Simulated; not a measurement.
# Compressing YHg: a fit and a missing row

YHg, Pm-3m, a = 3.727 Å. The structure is a COD entry; whether it is the stable form wasn't checked. The program: PBE, PAW, 420 eV, Γ-centred 12×12×12 mesh on 2 atoms, Gaussian smearing 0.10 eV; no spin polarisation. Symmetry fixes shape and atoms, so the cell is only scaled; pressure is positive in compression.

```tsv
V (Å³/atom)	P (GPa)
22.787	?
23.563	7.62
24.340	4.65
25.117	2.13
25.894	-0.01
26.671	-1.81
27.447	-3.34
28.483	-5.01
```

Task: Take V0 = 25.894 Å³/atom, count pressures from its P0 = -0.01 GPa, fit the third-order Birch–Murnaghan form to the other rows, and predict the missing pressure.

Result: With the Eulerian strain f = ½[(V0/V)^(2/3) − 1] and y = (P − P0)/[3f(1 + 2f)^(5/2)], the form is the line y = B0 + 1.5 B0 (B0′ − 4) f. Rows (f, y): 0.03245, 67.0; 0.02106, 66.5; 0.01026, 66.1; -0.00976, 64.6; -0.01904, 64.2; -0.03078, 63.5. Means f = 0.0006983, y = 65.317; Σ(Δf)² = 0.003004, ΣΔfΔy = 0.1718; the slope is their ratio. y = 65.28 + 57.17 f GPa, so B0 = 65.3 GPa and B0′ = 4 + 2 × (57.17)/(3 × 65.28) = 4.58. At V = 22.787, f = 0.04448, y = 67.82 and P = 11.19 GPa. The run gave 11.11 GPa, so the fit is 0.08 GPa too high, a small miss on the scale of the series.

Spin–orbit coupling is left out, which can shift energies with elements as heavy as these.

Cost: 8 runs of about 0.35 core-minutes in all, on AMD EPYC 9R45 (Zen 5) (shared hosts).